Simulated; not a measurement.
Space group P6_3mc (No. 186). a = 3.881 Å, b = 3.881 Å, c = 6.394 Å, α = 90.00°, β = 90.00°, γ = 120.00°
```csv
atom,site,symmetry,x,y,z
Ga,2b,3m.,0.6667,0.3333,0.5000
P,2b,3m.,0.6667,0.3333,0.8740
```

Equation of state of this GaP structure (not necessarily the ground state), with shape and atoms relaxed at each volume where symmetry leaves them free. All numbers below come from an electronic-structure code, DFT PBE, scalar-relativistic, plane waves, PAW.

Plane waves to 420 eV, a k mesh through Γ of 9×9×4 on the computed 4-atom cell and Gaussian smearing (0.02 eV); no spin polarisation.

```tsv
V (Å³/atom)	E − E(largest V) (meV/atom)	P (GPa)	gap on mesh (eV)
18.349	50.00	13.07	1.41
18.975	7.19	8.97	1.47
19.600	-20.85	5.49	1.46
20.226	-36.38	2.54	1.37
20.851	-41.28	0.04	1.29
21.477	-37.17	-2.08	1.21
22.102	-25.46	-3.87	1.13
22.936	0.00	-5.83	0.85
```

Task: Fit a third-order Birch–Murnaghan equation to E(V).

Result: V0 = 20.86 Å³/atom, B0 = 76 GPa, B0' = 4.5.

This wurtzite form isn't the usual stable structure of the compound.

Wall time of the runs with 4 atoms in the input, where recorded: PBE fixed-volume relaxation (7 runs), 15 to 22 s each; PBE cell relaxation, 29 s. They ran on one thread of Arm Neoverse V2. Each time covers all that its run computed. The hosts were shared, and the program was a development build.
